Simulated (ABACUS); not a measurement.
LiMnSe2 under changes of volume

One of the cells (22.688 Å³/atom); the others are scaled copies at fixed shape and fractional positions:

```
Se Mn Li
1.0
     3.99342    0.00000    0.00000
    -1.99671    3.45840    0.00000
     0.00000    0.00000    6.57119
Se Mn Li
2 1 1
Direct
  0.66667 0.33333 0.49326
  0.33333 0.66667 0.99060
  0.33333 0.66667 0.34165
  0.00000 0.00000 0.82270
```

The cell comes from a database or a generator and needn't be the stable form of this composition.

| Quantity | Value |
| --- | --- |
| Program | ABACUS 3.10.1 |
| Functional | PBE |
| Potentials or basis | PseudoDojo NC SR 0.4.1 PBE standard |
| Cutoff | 1320 eV |
| Density cutoff | 5279 eV |
| Basis | plane waves |
| k mesh | 8 × 8 × 4 |
| Occupations | fermi-dirac, width 0.05 eV |
| Spin | collinear spin, ferromagnetic start |
| Starting moments | [0.0, 0.0, 4.0, 0.0] μB |

| volume (Å³/atom) | energy over the lowest point (meV/atom) | pressure (GPa) | largest force (eV/Å) |
| --- | --- | --- | --- |
| 21.327 | 12.28 | 3.1 | 0.390 |
| 21.781 | 5.27 | 1.9 | 0.274 |
| 22.235 | ? | ? | ? |
| 22.688 | 0.00 | 0.0 | 0.073 |
| 23.142 | 1.15 | -0.8 | 0.056 |
| 23.596 | 4.48 | -1.5 | 0.125 |
| 24.050 | 9.76 | -2.2 | 0.189 |

Task: What does the run at 22.235 Å³/atom give?

Result: Energy over the lowest point 1.28 meV/atom; pressure 0.9 GPa; largest force 0.169 eV/Å.

Worked out: A Birch-Murnaghan fit of order 3 (a polynomial in V^(-2/3)) to the other rows has its minimum at 22.69 Å³/atom with B0 = V·E''(V) = 43 GPa and B' = 4.4 at fixed shape and positions, which overstates the stiffness. It gives 1.28 meV/atom at 22.235 Å³/atom, against the run's 1.28, and -dE/dV = 0.9 GPa, against 0.9.

Energies are extrapolated to zero smearing.

Caveats: a cell with one magnetic atom can't hold antiferromagnetic order, which such compounds often take.

Time and hardware: 7 timed runs behind this (PBE equation of state; inputs of 4 atoms) needed 1.7 to 3.2 min of wall time each (median 2 min), on 4 MPI ranks of Intel Xeon Platinum 8488C (Sapphire Rapids). Launch command: `OMP_NUM_THREADS=1 mpirun -np 4 abacus > log`. The hosts were shared with other jobs.
